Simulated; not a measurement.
**MnFe: a relaxation**

The task: find the equilibrium cell of MnFe.

Computed with an electronic-structure code (DFT PBEsol, scalar-relativistic, plane waves, PAW, unless a step's input says otherwise).

## (1) The structure to begin with

Symmetry: P4/mmm, No. 123, tetragonal system. Conventional cell: a = 2.460 Å, b = 2.460 Å, c = 3.481 Å, α = 90.00°, β = 90.00°, γ = 90.00°. Around Mn (site symmetry 4/mmm) lie 4 Mn at 2.46 Å and 8 Fe at 2.46 Å. Fe (site symmetry 4/mmm) is surrounded by 4 Fe at 2.46 Å and 8 Mn at 2.46 Å.

As a file:

```
Mn Fe
1.0
     2.45996    0.00000    0.00000
     0.00000    2.45996    0.00000
     0.00000    0.00000    3.48069
Mn Fe
1 1
Cartesian
  1.2300 1.2300 1.7403
  0.0000 0.0000 0.0000
```

The structure comes from the Materials Project (structure only).

## (2) A first look at the start

input.yaml reads:

```yaml
crystal:
  lattice:
    - [2.459961, 0.0, 0.0]
    - [0.0, 2.459961, 0.0]
    - [0.0, 0.0, 3.480692]
  atoms:
    - { symbol: Mn, position: [0.5, 0.5, 0.5] }
    - { symbol: Fe, position: [0.0, 0.0, 0.0], spin: 4.0 }
basis:
  ecutwfc: 420
kpoints:
  mp_grid: { grid: [8, 8, 6] }
hamiltonian:
  xc: pbesol
scf:
  occupations: { method: gaussian, width: 0.1 }
  lower_state_search: "off"
output:
  forces: true
  stress: true
  eigenvalues: true
  populations: true
magnetization:
  spin_polarized: true
```

Output, cut to the lines that bear on the results:

```text
[...]
SCF converged after 24 iterations
Magnetization: -0.1356 μB (15.4322 up, 15.5678 down)
Absolute magnetization: 2.6226 μB (∫|ρ↑−ρ↓|)
Spin contamination: 0.8452 ħ² per cell (⟨S²⟩ above its minimum at these occupations)
Per-site moments (μB) at R_I (Å): [(-1.3046409129692644, 1.0147339125), (1.212007257701775, 1.0147339125)]
Free energy (F): -8317.634163 eV
[...]
E sigma→0 (E₀):  -8317.629053 eV
Entropy (-TS):   -0.010219 eV (-5.109 meV/atom)
Fermi energy:    20.479961 eV
[...]
--- Forces (eV/Å), atoms counted from 1 ---
  atom   1  Mn    -0.00000000    -0.00000000     0.00000000
  atom   2  Fe    -0.00000000    -0.00000000     0.00000000
[...]
--- Stress (GPa, compression-positive) ---
       -4.788946       0.000000       0.000000
        0.000000      -4.788946       0.000000
        0.000000       0.000000      -1.439918
  P = ⅓ Tr σ = -3.6726 GPa (-36.726 kbar)
--- Band table (eV; the first three rows and the last of 120) ---
  k-point 0 ↑: bands = ["-67.0341", "-57.7641", "-33.2409", "-33.0526", "-33.0526", "-26.6521", "-26.4057", "-26.4057", "11.7269", "15.4834", "16.2720", "18.7806", "18.7806", "19.1709", "19.9142", "20.7431", "22.3949", "22.3949", "22.5933", "23.6711", "32.3913", "36.2034"]
[...]
--- Löwdin populations: 2 sites ---
  site symbol       q [e]    m [muB]
     0     Mn     14.7991    -1.3776
     1     Fe     15.8218     1.2449
  spilling = 0.012231 (of n_electrons = 31.000000)
```

Wall time 9.8 s (1 thread of an Arm CPU, shared host); peak memory 0.3 GiB.

Site by site:

```
atom  moment in the atom's sphere (μB)  Löwdin electrons
 Mn1                             -1.30             14.80
 Fe2                              1.21             15.82
```

The Löwdin counts miss 0.38 of the 31 electrons, which the atomic orbitals do not span, so they are no charges.

Read-out: pressure -3.7 GPa, largest force 0.00 eV/Å, gap on this mesh none (metal). By this gap the next run takes a mesh of 16×16×12.

## (3) Relaxing cell and atoms

input.yaml reads:

```yaml
crystal:
  lattice:
    - [2.459961, 0.0, 0.0]
    - [0.0, 2.459961, 0.0]
    - [0.0, 0.0, 3.480692]
  atoms:
    - { symbol: Mn, position: [0.5, 0.5, 0.5], spin: -1.44 }
    - { symbol: Fe, position: [0.0, 0.0, 0.0], spin: 1.33 }
basis:
  ecutwfc: 420
kpoints:
  mp_grid: { grid: [16, 16, 12] }
hamiltonian:
  xc: pbesol
scf:
  occupations: { method: gaussian, width: 0.1 }
output:
  forces: true
  stress: true
  eigenvalues: true
  populations: true
magnetization:
  spin_polarized: true
relax:
  adjacent_minimum: "off"
  f_tol: 0.005
  max_steps: 80
  cell: { stress_tol: 0.05 }
```

Output:

```text
Warning: RAYON_NUM_THREADS=1 ignored (pool sized by the plan → 1); use --threads N
Engine: dft, aarch64-unknown-linux-gnu
Pseudopotentials: kind: paw
Pseudopotential: Mn, paw, valence charge 15, recommended cutoff 420 eV (normal), Mn.paw
Pseudopotential: Fe, paw, valence charge 16, recommended cutoff 420 eV (normal), Fe.paw
Functional definition: PBEsol
  exchange = pbesol_x
  correlation = pbesol_c
Crystal: 2 atoms, lattice volume = 21.063 Å³
Basis set: ecut = 420 eV, 387 PW (Γ), exchange–correlation on 36×36×48 points (8 copies of the dense FFT grid, shifted against one another)
Bands: 21, of which v1, the nominal top of the filled ones, is band 16 counted from 1 (15 counted from 0)
Symmetry: 16 space group operations
Space group: P4/mmm (ITA 123), of the structure as read, at distance tolerance 2.8e-5 Å
Magnetic group: BNS 123.339 (UNI 999), of the structure as read, at distance tolerance 2.8e-5 Å
k-points: 315 of 3072
Non-local potential: Mn, projectors of the file, l = 0: 3, l = 1: 2, l = 2: 3, l = 3: 1
Non-local potential: Fe, projectors of the file, l = 0: 3, l = 1: 2, l = 2: 3, l = 3: 1
PAW form: soft (Blöchl's): semilocal exchange-correlation on the pseudo side does not see the compensation charge
PAW frozen core: Mn, regenerated for the run's functional, and the local potential with it (the file was generated under x = pbe(κ = 0.804, μ = 0.2195149727645171), c = pbe(β = 0.06672455060314922))
PAW frozen core: Fe, regenerated for the run's functional, and the local potential with it (the file was generated under x = pbe(κ = 0.804, μ = 0.2195149727645171), c = pbe(β = 0.06672455060314922))
PAW one-centre angular grid: Mn, 590 points (default); XC on 64 Gauss nodes
PAW one-centre angular grid: Fe, 590 points (default); XC on 64 Gauss nodes
Initial density: superposition of atomic densities (chi_scale 0.1, normalization cell)
Starting moments: Σ|m| = 2.77 μB on 2 of 2 sites
Initial wavefunctions: pseudopotential atomic-orbital guess
Functional: x = pbesol(κ = 0.804, μ = 0.12345679012345678), c = pbesol(β = 0.046)
SCF iter   1: F=—  HF=-8318.758514 eV  |F-HF|=—  |Δ(HF+E_count)|=         —  Δρ=1.04e-1 (↑8.95e-2 ↓1.04e-1)  dr2=5.14e0  dr2_m=7.86e-2  M=-0.006 μB ∫|m|=2.438 μB  β_m=0.30  ethr=3.10e-3  ⟨swp⟩=3.7  Hψ=47981  notcnv=0
Mixer restart at iter 1: flushing history
preconditioner: auto → none  [metal: Δε(μ)=0.004 eV  Ē_g=6.702 eV  σ=0.100 eV  W_gap=0.02  n_scr=6 (ndim 8)  ℏωp=31.3 eV  f_vac=0.000  D(μ)=1.85/eV (n_scr^D=20)  sad-step TF]
SCF iter   2: F=—  HF=-8316.590215 eV  |F-HF|=—  |Δ(HF+E_count)|=    2.17e0  Δρ=4.11e-2 (↑3.46e-2 ↓4.11e-2)  dr2=8.18e-1  dr2_m=3.01e-2  M=-0.020 μB ∫|m|=2.535 μB  β_m=0.38  ethr=3.10e-3  ⟨swp⟩=3.2  Hψ=28456  notcnv=0  defer=527
SCF iter   3: F=—  HF=-8316.931480 eV  |F-HF|=—  |Δ(HF+E_count)|=   3.41e-1  Δρ=1.48e-2 (↑1.18e-2 ↓1.48e-2)  dr2=3.73e-2  dr2_m=1.43e-2  M=-0.028 μB ∫|m|=2.596 μB  β_m=0.57  ethr=2.64e-3  ⟨swp⟩=2.1  Hψ=20269  notcnv=0  defer=513
SCF iter   4: F=—  HF=-8317.512300 eV  |F-HF|=—  |Δ(HF+E_count)|=         —  Δρ=2.63e-2 (↑2.03e-2 ↓2.63e-2)  dr2=3.87e-1  dr2_m=1.01e-2  M=0.012 μB ∫|m|=2.470 μB  β_m=0.57  ethr=1.20e-4  ⟨swp⟩=3.0  Hψ=31170  notcnv=0  defer=474
Mixer restart at iter 4: flushing history
SCF iter   5: F=—  HF=-8317.773240 eV  |F-HF|=—  |Δ(HF+E_count)|=   2.61e-1  Δρ=6.41e-2 (↑3.99e-2 ↓6.41e-2)  dr2=2.12e0  dr2_m=4.53e-2  M=-0.072 μB ∫|m|=2.740 μB  β_m=0.37  ethr=1.20e-4  ⟨swp⟩=3.6  Hψ=33954  notcnv=0  defer=453  recentre
SCF iter   6: F=—  HF=-8317.583589 eV  |F-HF|=—  |Δ(HF+E_count)|=   1.90e-1  Δρ=5.74e-3 (↑3.74e-3 ↓5.74e-3)  dr2=1.10e-2  dr2_m=1.85e-3  M=-0.005 μB ∫|m|=2.513 μB  β_m=0.46  ethr=1.20e-4  ⟨swp⟩=3.0  Hψ=32548  notcnv=0  defer=467
SCF iter   7: F=—  HF=-8317.626231 eV  |F-HF|=—  |Δ(HF+E_count)|=   4.26e-2  Δρ=3.17e-3 (↑3.17e-3 ↓2.58e-3)  dr2=4.65e-3  dr2_m=1.11e-4  M=-0.012 μB ∫|m|=2.539 μB  β_m=0.46  ethr=3.55e-5  ⟨swp⟩=2.1  Hψ=18699  notcnv=0  defer=462
SCF iter   8: F=—  HF=-8317.638045 eV  |F-HF|=—  |Δ(HF+E_count)|=   1.18e-2  Δρ=1.45e-3 (↑1.35e-3 ↓1.45e-3)  dr2=1.92e-4  dr2_m=2.87e-4  M=-0.015 μB ∫|m|=2.510 μB  β_m=0.56  ethr=1.50e-5  ⟨swp⟩=2.0  Hψ=24145  notcnv=0  defer=464
SCF iter   9: F=—  HF=-8317.639947 eV  |F-HF|=—  |Δ(HF+E_count)|=   1.90e-3  Δρ=1.10e-3 (↑1.01e-3 ↓1.10e-3)  dr2=1.89e-4  dr2_m=1.42e-4  M=-0.015 μB ∫|m|=2.506 μB  β_m=0.78  ethr=6.20e-7  ⟨swp⟩=2.1  Hψ=19291  notcnv=0  defer=464
SCF iter  10: F=—  HF=-8317.640102 eV  |F-HF|=—  |Δ(HF+E_count)|=   1.55e-4  Δρ=5.07e-4 (↑3.68e-4 ↓5.07e-4)  dr2=3.87e-5  dr2_m=2.59e-5  M=-0.015 μB ∫|m|=2.506 μB  β_m=0.89  ethr=6.10e-7  ⟨swp⟩=2.1  Hψ=17794  notcnv=0  defer=464
SCF iter  11: F=—  HF=-8317.640104 eV  |F-HF|=—  |Δ(HF+E_count)|=   2.84e-6  Δρ=1.23e-4 (↑4.78e-5 ↓1.23e-4)  dr2=2.03e-6  dr2_m=1.08e-6  M=-0.015 μB ∫|m|=2.507 μB  β_m=0.81  ethr=1.25e-7  ⟨swp⟩=2.1  Hψ=17789  notcnv=0  defer=464
SCF iter  12: F=—  HF=-8317.640104 eV  |F-HF|=—  |Δ(HF+E_count)|=   2.17e-7  Δρ=2.47e-5 (↑4.74e-6 ↓2.47e-5)  dr2=1.12e-7  dr2_m=3.49e-8  M=-0.015 μB ∫|m|=2.507 μB  β_m=0.90  ethr=6.56e-9  ⟨swp⟩=2.1  Hψ=18254  notcnv=0  defer=464
SCF iter  13: F=—  HF=-8317.640104 eV  |F-HF|=—  |Δ(HF+E_count)|=   1.13e-8  Δρ=4.89e-6 (↑4.03e-6 ↓4.89e-6)  dr2=8.48e-9  dr2_m=8.42e-10  M=-0.015 μB ∫|m|=2.506 μB  β_m=0.93  ethr=3.63e-10  ⟨swp⟩=1.9  Hψ=16129  notcnv=0  defer=464
SCF iter  14: F=-8317.640104 eV  HF=-8317.640104 eV  |F-HF|=4.04e-10  |Δ(HF+E_count)|=  2.67e-10  Δρ=1.30e-6 (↑2.96e-7 ↓1.30e-6)  dr2=4.23e-10  dr2_m=5.86e-11  M=-0.015 μB ∫|m|=2.506 μB  ethr=2.73e-11  ⟨swp⟩=5.5  Hψ=46627  notcnv=0
SCF 1 converged in 14 iterations: F = -8317.640104 eV  dr2 = 4.23e-10
relax step   1: F+E_penalty+E_count = -8317.64010424 eV  Δ(F+E_penalty+E_count) = +0.000e0 eV  max|allowed force component| = 2.958e-30 eV/Å  Δτ_max = 0.0000 Å  P = -4.489 GPa  Ω = 21.063 Å³  (14 SCF iters, dr2 threshold 1.00e-7 eV, accepted)
[... 18 lines left out ...]
relax step   2: F+E_penalty+E_count = -8317.64541409 eV  Δ(F+E_penalty+E_count) = -5.310e-3 eV  max|allowed force component| = 3.519e-28 eV/Å  Δτ_max = 0.0000 Å  P = -2.175 GPa  Ω = 20.854 Å³  energy of the carried Pulay correction = +1.146e-4 eV  (11 SCF iters, dr2 threshold 2.00e-7 eV, accepted)
[... 14 lines left out ...]
relax step   3: F+E_penalty+E_count = -8317.64696323 eV  Δ(F+E_penalty+E_count) = -1.549e-3 eV  max|allowed force component| = 2.238e-29 eV/Å  Δτ_max = 0.0000 Å  P = +0.082 GPa  Ω = 20.662 Å³  energy of the carried Pulay correction = +2.210e-4 eV  (10 SCF iters, dr2 threshold 2.00e-7 eV, accepted)
[... 12 lines left out ...]
relax step   4: F+E_penalty+E_count = -8317.64696319 eV  Δ(F+E_penalty+E_count) = +3.954e-8 eV  max|allowed force component| = 9.111e-29 eV/Å  Δτ_max = 0.0000 Å  P = -0.007 GPa  Ω = 20.669 Å³  energy of the carried Pulay correction = +2.170e-4 eV  (8 SCF iters, dr2 threshold 3.63e-8 eV, accepted)
[... 15 lines left out ...]
relax step   5: F+E_penalty+E_count = -8317.64677719 eV  Δ(F+E_penalty+E_count) = +1.860e-4 eV  max|allowed force component| = 1.148e-28 eV/Å  Δτ_max = 0.0000 Å  P = -0.023 GPa  Ω = 20.669 Å³  stress off target by 2.63e-2 GPa  SCF on the basis re-selected at this cell (its energy is not comparable with the rows above)  (12 SCF iters)
basis re-selected at this cell: Δ(F+E_penalty+E_count) = +1.860e-4 eV, ΔP = -0.016 GPa vs the last step (what re-selecting the basis moved, of the pressure what is left beyond the Pulay correction that the steps carried, after the strain that the cell walked since its last selection, with what the two solves' SCF thresholds leave and, on support functions, any second-order correction that the steps lacked; it is no measure of the basis error at this ecutwfc). This SCF's stress stands 2.63e-2 GPa from its target on what of the cell is left free (relax.cell.stress_tol is 5.00e-2 GPa) and its largest allowed force component is 1.15e-28 eV/Å (relax.f_tol is 5.00e-3 eV/Å): within both
SCF converged after 12 iterations
Magnetization: -0.0135 μB (15.4933 up, 15.5067 down)
Absolute magnetization: 2.3515 μB (∫|ρ↑−ρ↓|, with the PAW one-centre terms)
Spin contamination: 0.7372 ħ² per cell (⟨S²⟩ above its minimum at these occupations)
Per-site moments (μB) at R_I (Å): [(-1.1155121119330504, 1.0053461596658098), (1.1385931180918494, 1.0053461596658098)]
Free energy (F): -8317.646777 eV
Harris-Foulkes:  -8317.646777 eV  (|F-HF|=1.64e-11)
Internal energy: -8317.638041 eV  (E = F + TS)
E sigma→0 (E₀):  -8317.642409 eV
Entropy (-TS):   -0.008736 eV (-4.368 meV/atom)
Fermi energy:    20.914592 eV
--- Per-component energies (eV) ---
  E_band       = -326.862684
  E_kinetic    = 664.457484
  E_local      = -3468.551134  (includes V_loc(G=0)·N_el)
  E_nonlocal   = 453.262709
  E_hartree    = 1456.009284
  E_xc         = -234.372059
  E_vxc        = -302.369447  (∫ρ·V_xc dr)
  E_paw        = -2599.165529  (= ΣΔE_a)
  E_vpaw       = -585.681592  (= ΣTr[D̂ρ^β])
  E_aug_tail   = 0.000779  (compensation charges beyond the density's cutoff)
  E_ewald      = -4589.628427
  E_core_change = 0.348852  (= ΣΔE_core)
  E_smearing   = -0.008736  (= −TS)
  E_closure    = 0.000000  (closes the sum)
  Σ components = -8317.646777   (vs F -8317.646777, Δ=0.00e0)
--- Forces (eV/Å), atoms counted from 1 ---
  atom   1  Mn     0.00000000     0.00000000     0.00000000
  atom   2  Fe    -0.00000000    -0.00000000     0.00000000
  max |Σ_I F_I| component: 2.25e-28 eV/Å
--- Stress (GPa, compression-positive) ---
       -0.021164       0.000000       0.000000
        0.000000      -0.021164       0.000000
        0.000000       0.000000      -0.026289
  P = ⅓ Tr σ = -0.0229 GPa (-0.229 kbar)
--- Band table (eV; the first three rows and the last of 630) ---
  k-point 0 ↑: bands = ["-66.5723", "-57.4591", "-32.7716", "-32.5822", "-32.5822", "-26.3382", "-26.0783", "-26.0783", "12.0854", "15.8058", "16.6040", "19.2211", "19.2211", "19.4635", "20.4375", "21.1042", "22.8112", "22.8112", "22.9763", "24.0363", "32.8892"]
  k-point 1 ↑: bands = ["-66.5723", "-57.4591", "-32.7709", "-32.5820", "-32.5820", "-26.3406", "-26.0785", "-26.0785", "12.1843", "15.8326", "16.6406", "19.2531", "19.2531", "19.4124", "20.4443", "21.0405", "22.7405", "22.7405", "22.9675", "23.6758", "33.3679"]
  k-point 2 ↑: bands = ["-66.5721", "-57.4593", "-32.7691", "-32.5817", "-32.5817", "-26.3471", "-26.0790", "-26.0790", "12.4764", "15.8983", "16.7476", "19.2658", "19.3464", "19.3464", "20.4632", "20.8429", "22.5441", "22.5441", "22.8208", "22.9434", "34.5927"]
  k-point 314 ↓: bands = ["-65.2034", "-58.5622", "-31.5983", "-31.5983", "-31.4570", "-27.6686", "-27.6686", "-27.5462", "16.6481", "17.5270", "18.0797", "18.0797", "18.7027", "18.7027", "20.6300", "21.1230", "22.6200", "22.7028", "30.5217", "30.5217", "30.6991"]
--- Relaxed structure (4 steps of the walk, 4 accepted, 1 SCFs on fresh bases) ---
  F+E_penalty+E_count = -8317.64677719 eV   max|allowed force component| = 1.148e-28 eV/Å   (the final SCF, on the basis selected at the relaxed cell)
  cell:  # Å, volume = 20.6691 Å³
    - [2.437202811311054, 1.0721973065823194e-35, 0.0]
    - [1.0721973065823194e-35, 2.437202811311054, 0.0]
    - [0.0, 0.0, 3.479667782692845]
  atoms:
    - { symbol: Mn, position: [0.49999999999999994, 0.49999999999999994, 0.49999999999999994] }
    - { symbol: Fe, position: [-4.893192271105202e-36, 7.645612923601878e-37, 0.0] }
--- Löwdin populations: 2 sites ---
  site symbol       q [e]    m [muB]
     0     Mn     14.8000    -1.1797
     1     Fe     15.8181     1.1702
  spilling = 0.012319 (of n_electrons = 31.000000)
```

Run time: 2.6 min. Hardware: 1 thread of an Arm CPU, shared host; peak memory 0.51 GiB.

Relaxation path:

```csv
step,energy from step 1 (eV/cell),largest force component (eV/Å),pressure (GPa),volume (Å³)
1,0.0000,0.0000,-4.49,21.06
2,-0.0053,0.0000,-2.18,20.85
3,-0.0069,0.0000,0.08,20.66
4,-0.0069,0.0000,-0.01,20.67
5,-0.0067,0.0000,-0.02,20.67
```

Step 1 is the start. Step 5 repeats the geometry before it on a plane-wave basis chosen anew for that cell, so its energy need not be comparable with the rows above.

|  | before | after | change |
| --- | --- | --- | --- |
| a (Å) | 2.460 | 2.437 | -0.9 % |
| b (Å) | 2.460 | 2.437 | -0.9 % |
| c (Å) | 3.481 | 3.480 | 0.0 % |
| volume (Å³/atom) | 10.53 | 10.33 | -1.9 % |
| shortest distance (Å) | 2.460 | 2.437 | -0.9 % |
| space group (0.01 Å) | P4/mmm | P4/mmm | same |

Forces and stress were held to the start's 16 operations: a distortion of lower symmetry was not tested.

Site by site:

```
atom  moment in the atom's sphere (μB)  Löwdin electrons
 Mn1                             -1.12             14.80
 Fe2                              1.14             15.82
```

The Löwdin counts miss 0.38 of the 31 electrons, which the atomic orbitals do not span, so they are no charges.

## (4) Results

| quantity | value |
| --- | --- |
| relaxed cell | a = 2.437 Å, b = 2.437 Å, c = 3.480 Å, α = 90.00°, β = 90.00°, γ = 90.00° |
| space group (0.01 Å) | P4/mmm (No. 123) |
| volume | 10.33 Å³/atom |
| formation energy (elements from runs with the same settings, not shown) | +0.02 eV/atom |
| total moment | -0.01 μB/cell |
| gap on the mesh | none (metal) |

What this shows: The relaxed volume is 1.9 % smaller than at the start.
